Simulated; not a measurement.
What does this script print? It uses the program's Python interface.

Script `run_elastic.py`:
```python
import warnings

import dft as az
import numpy as np


def main() -> None:
    warnings.simplefilter("ignore", az.DeckWarning)

    lattice = az.Lattice.of(
        (0.0, 4.62278, 4.62278),
        (4.62278, 0.0, 4.62278),
        (4.62278, 4.62278, 0.0),
    )
    sites = [
        ("Cs", (0.75, 0.75, 0.75)),
        ("Cs", (0.25, 0.25, 0.25)),
        ("Cs", (0.5, 0.5, 0.5)),
        ("Sb", (0.0, 0.0, 0.0)),
    ]
    crystal = az.Crystal(lattice=lattice)
    for symbol, position in sites:
        crystal = crystal.atom(symbol, position)

    calc = (
        crystal.calculation()
        .kpoints(spacing=0.44)
        .pseudopotentials("paw")
        .functional("pbe")
        .occupations("fixed")
        .basis(510)
    )
    res = calc.elastic("clamped-ion").run()
    elastic = res.elastic

    print("C_ij (GPa), Voigt order xx yy zz yz xz xy")
    for row in elastic.c_gpa:
        print(" ".join(f"{value:8.1f}" for value in row))
    for name, value in elastic.moduli.to_plain().items():
        print(f"{name:14s} {value:9.3f}")
    print("smallest eigenvalue of C:", round(elastic.stability.min_eigenvalue_gpa, 1), "GPa; stable:", elastic.stability.stable)


if __name__ == "__main__":
    main()
```

```console
$ python run_elastic.py
C_ij (GPa), Voigt order xx yy zz yz xz xy
    13.1     10.0     10.0     -0.0     -0.0     -0.0
    10.0     13.1     10.0      0.0     -0.0      0.0
    10.0     10.0     13.1     -0.0      0.0     -0.0
     0.0     -0.0     -0.0     10.2      0.0     -0.0
    -0.0      0.0     -0.0      0.0     10.2      0.0
    -0.0      0.0      0.0     -0.0     -0.0     10.2
k_voigt_gpa       11.033
k_reuss_gpa       11.033
k_hill_gpa        11.033
g_voigt_gpa        6.738
g_reuss_gpa        3.187
g_hill_gpa         4.963
youngs_gpa        12.947
poisson            0.304
smallest eigenvalue of C: 3.1 GPa; stable: True
```

A positive definite tensor excludes instabilities under uniform strain alone; phonons elsewhere in the zone can still be imaginary. These are clamped-ion constants: where atoms have free coordinates under strain, the relaxed-ion ones can be far smaller or negative, so this tensor doesn't settle whether the crystal is stable. The structure comes from a database of computed cells and needn't be a stable or known phase. The constants belong to the cell that was strained; where it wasn't relaxed first it may be under stress. Finished in 22 s on 1 thread of Intel(R) Xeon(R) Platinum 8488C (Sapphire Rapids) (shared host), peak memory 0.56 GiB.

(Lines on the test bed's own set-up are left out of the output.)
